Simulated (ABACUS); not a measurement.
Runs of ABACUS 3.10.1 on SiC (Moissanite 3C). Symmetry: F-43m, No. 216, cubic system. Conventional cell: a = 4.358 Å, b = 4.358 Å, c = 4.358 Å, α = 90.00°, β = 90.00°, γ = 90.00°. Around Si (site symmetry -43m) lie 4 C at 1.89 Å. C (site symmetry -43m) has 4 Si at 1.89 Å as nearest neighbours. 

```tsv
task	level	potentials or basis	cell	k mesh	cutoff (eV)	max steps of the relaxation	force threshold	optimiser	stress threshold	symmetry key	gap on the mesh (eV)	pressure (GPa)	relaxed volume (Å³/atom)
relaxation of cell and atoms	rSCAN	SG15 ONCV 1.2 PBE, plane waves	relaxed	6 × 6 × 6	1293	60	0.02 eV/Å	cg	0.5 kbar	1	1.73	0.0	10.39
single point	HLE16	SPMS ONCV 1.0 PBE, plane waves	as given	8 × 8 × 8	1116	-	-	-	-	1	2.18	-41.3	-
single point	LDA	GBRV ultrasoft 1.5 LDA, plane waves	as given	8 × 8 × 8	544	-	-	-	-	1	1.32	(b)	-
relaxation of cell and atoms	HLE16	SPMS ONCV 1.0 PBE, plane waves	relaxed	8 × 8 × 8	1116	-	0.03 eV/Å	ASE BFGSLineSearch	-	1	(c)	0.0	8.62
single point	rSCAN	SG15 ONCV 1.2 PBE, plane waves	as given	6 × 6 × 6	1293	-	-	-	-	1	1.73	(a)	-
```

Alike in all rows: no spin polarisation; smearing fermi-dirac 0.05 eV.

Task: Fill in the values left out.

Result: (a) 0.9; (b) -4.6; (c) 1.93.

Caveats: the potentials were made for another functional, which shifts forces and pressure (some runs); the potentials were made for a functional far from this one (some runs); the cell as given lies far from equilibrium (some runs); so large a pressure means that the cell lies far from this level's equilibrium, or that cutoff or potentials fall short (some runs); the volume moved by over 15 % (some runs); the volume moved by -17 % from the deposited cell, more than functionals usually miss (some runs).

A k mesh can miss the band edges.

Wall times with 2 atoms in the input: HLE16 band structure, 7.2 s; LDA band structure, 7.9 s; rSCAN band structure, 8.8 s; HLE16 cell relaxation, 12 s; rSCAN cell relaxation, 12 s. They ran on 4 MPI ranks of Intel Xeon Platinum 8259CL (Skylake/Cascade Lake) or Intel Xeon Platinum 8488C (Sapphire Rapids). Launch command of the longest: `OMP_NUM_THREADS=1 mpirun -np 4 abacus > log`. This isn't a like-for-like benchmark. The hosts were shared with other jobs.
